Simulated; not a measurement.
A 5-atom cell of BaTiO3 (R3m) from a materials database at its r2SCAN geometry, run at 2 levels of theory. (Simulation; spin polarisation is off.)

The r2SCAN input:
```yaml
crystal:
  lattice:
    - [2.8399483166, 1.6396449251, 2.3312785423]
    - [-2.8399483166, 1.6396449251, 2.3312785423]
    - [0.0, -3.2792898502, 2.3312785423]
  atoms:
    - { symbol: Ba, position: [0.0012626313, 0.0012626313, 0.0012626313] }
    - { symbol: Ti, position: [0.5147192493, 0.5147192493, 0.5147192493] }
    - { symbol: O, position: [0.4882359353, 0.9786472489, 0.4882359353] }
    - { symbol: O, position: [0.4882359353, 0.4882359353, 0.9786472489] }
    - { symbol: O, position: [0.9786472489, 0.4882359353, 0.4882359353] }
kpoints:
  mp_grid: { grid: [6, 6, 6] }
  band_path:
    path:
      - [0.0, 0.0, 0.0]
      - [0.5, 0.5, 0.5]
      - [0.5035565887, 0.4964434113, 0.5]
      - [0.5, -0.4964434113, 0.4964434113]
      - [0.5, 0.0, 0.0]
      - [0.4982217057, -0.4982217057, 0.0]
      - [0.5017782943, 0.0, 0.4982217057]
      - [-0.052083, 0.010417, 0.010417]
      - [0.0498221706, -0.0498221706, 0.0]
    npoints: 1
hamiltonian:
  xc: r2scan
scf:
  occupations: { method: fixed }
  n_extra_bands: 5
output:
  forces: true
  stress: true
  eigenvalues: true
```

Main results, then, where recorded, the levels near the gap in eV from the Fermi energy (columns number the bands from 0), one row a point of the path (Γ, T, H₂, H₀, L, S₀, S₂, (-0.052, 0.010, 0.010), Γ–S₀ (0.10)):
```
Crystal: 5 atoms, lattice volume = 65.134 Å³
Symmetry: 6 space group operations
Space group: R3m (ITA 160)
```
```
Basis set: ecut = 500 eV, 1659 PW (Γ)
Bands: 25, of which v1, the nominal top of the filled ones, is band 20 counted from 1 (19 counted from 0)
k-points: 32 of 216 (time reversal used)
Free energy (F): -10183.837523 eV
Fermi energy:    9.706125 eV
--- Forces (eV/Å), atoms counted from 1 ---
  atom   1  Ba      0.00000      0.00000    -0.00017
  atom   2  Ti      0.00000      0.00000    -0.00081
  atom   3  O     -0.00043      0.00025      0.00029
  atom   4  O       0.00000    -0.00049      0.00029
  atom   5  O       0.00043      0.00025      0.00029
--- Stress (GPa, compression-positive) ---
        0.014890       0.000000       0.000000
        0.000000       0.014890       0.000000
        0.000000       0.000000       0.018733
  P = ⅓ Tr σ = 0.0162 GPa (0.162 kbar)
```
```tsv
band_16	band_17	band_18	band_19	band_20	band_21	band_22
-1.085	-0.546	-0.423	-0.423	2.868	2.868	3.023
-2.298	-0.022	-0.022	0.000	4.675	4.852	4.852
-2.298	-0.023	-0.023	0.000	4.675	4.852	4.852
-2.298	-0.023	-0.023	0.000	4.675	4.852	4.852
-1.649	-1.544	-0.972	-0.847	3.008	4.152	4.272
-1.624	-0.878	-0.824	-0.055	4.242	4.249	4.597
-1.624	-0.878	-0.824	-0.055	4.242	4.249	4.597
-1.108	-0.626	-0.435	-0.392	2.866	2.909	3.035
-1.125	-0.675	-0.439	-0.376	2.871	2.927	3.044
```

The r2SCAN gap is indirect, 2.87 eV (T to k = (-0.052, 0.010, 0.010)), below the direct gap of 3.25 eV at Γ–S₀ (0.10 of the way from Γ).

Question: In the first input these blocks are replaced (the band path and keys that only write files left aside):
```yaml
kpoints:
  mp_grid: { grid: [4, 4, 4] }
hamiltonian:
  xc: hse06
```
What comes out?

Answer:
```
Basis set: ecut = 420 eV, 1309 PW (Γ)
Bands: 25, of which v1, the nominal top of the filled ones, is band 20 counted from 1 (19 counted from 0)
k-points: 13 of 64 (time reversal used)
Exchange kernel: α = 0.2500, screened, ω = 0.2079 Å⁻¹, Wigner–Seitz truncation, v(0) = 1035.3378 eV·Å³, q-mesh 4×4×4
hybrid outer 1: dexx = +2.807e-2 eV, tail = 7.83e-5 eV
hybrid outer 2: dexx = +1.481e-6 eV, tail = 2.56e-8 eV, Δε = 2.04e-3 eV, ΔF = 1.76e-2 eV/Å
hybrid outer 3: dexx = +6.650e-10 eV, tail = 1.17e-9 eV, Δε = 1.03e-4 eV, ΔF = 1.85e-4 eV/Å
Free energy (F): -10163.503453 eV
Fermi energy:    8.996456 eV
--- Forces (eV/Å), atoms counted from 1 ---
  atom   1  Ba      0.00000      0.00000      0.02403
  atom   2  Ti      0.00000      0.00000      0.27056
  atom   3  O       0.13538    -0.07816    -0.09817
  atom   4  O       0.00000      0.15633    -0.09817
  atom   5  O     -0.13538    -0.07816    -0.09817
--- Stress (GPa, compression-positive) ---
       -2.158392       0.000000       0.000000
        0.000000      -2.158392       0.000000
        0.000000       0.000000      -1.806094
  P = ⅓ Tr σ = -2.0410 GPa (-20.410 kbar)
```
```tsv
band_16	band_17	band_18	band_19	band_20	band_21	band_22
-1.140	-0.540	-0.423	-0.423	3.960	3.960	4.122
-2.409	-0.022	-0.022	0.000	6.034	6.226	6.226
-2.409	-0.022	-0.022	0.000	6.034	6.225	6.225
-2.409	-0.022	-0.022	0.000	6.034	6.225	6.225
-1.729	-1.643	-1.015	-0.891	4.130	5.428	5.555
-1.773	-0.922	-0.865	-0.056	5.535	5.536	5.943
-1.773	-0.922	-0.865	-0.056	5.535	5.536	5.943
-1.164	-0.632	-0.435	-0.387	3.958	4.006	4.139
-1.181	-0.686	-0.441	-0.369	3.963	4.026	4.150
```
HSE06 gives an indirect gap of 3.96 eV, from T to k = (-0.052, 0.010, 0.010); the least direct gap is 4.33 eV at Γ–S₀ (0.10 of the way from Γ). With the atoms held, the mean pressure is -2.0 GPa (compression positive). (The program warns that its thresholds are loose for a hybrid's stress.)

The hybrids run on coarser meshes, which limits their stresses and small splittings of levels.

Totals of different functionals can't be compared.

The runs are scalar-relativistic, without spin-orbit coupling.

Timing: 5 timed runs behind this (inputs of 5 atoms) took 1.8 to 40 s of wall time each (median 8.5 s), on 4 threads of AMD EPYC 9R45 (Zen 5). Among them: r2SCAN single point, 2.6 s; r2SCAN relaxation, 17 s; HSE06 single point, 40 s. Launch command: `dft run input.yaml --threads 4 --pin off --max-ram 6451MiB --backend cpu --events-out ev --progress --plain --runs-dir out`. This isn't a like-for-like benchmark. The hosts were shared with other jobs. The program was a development build.
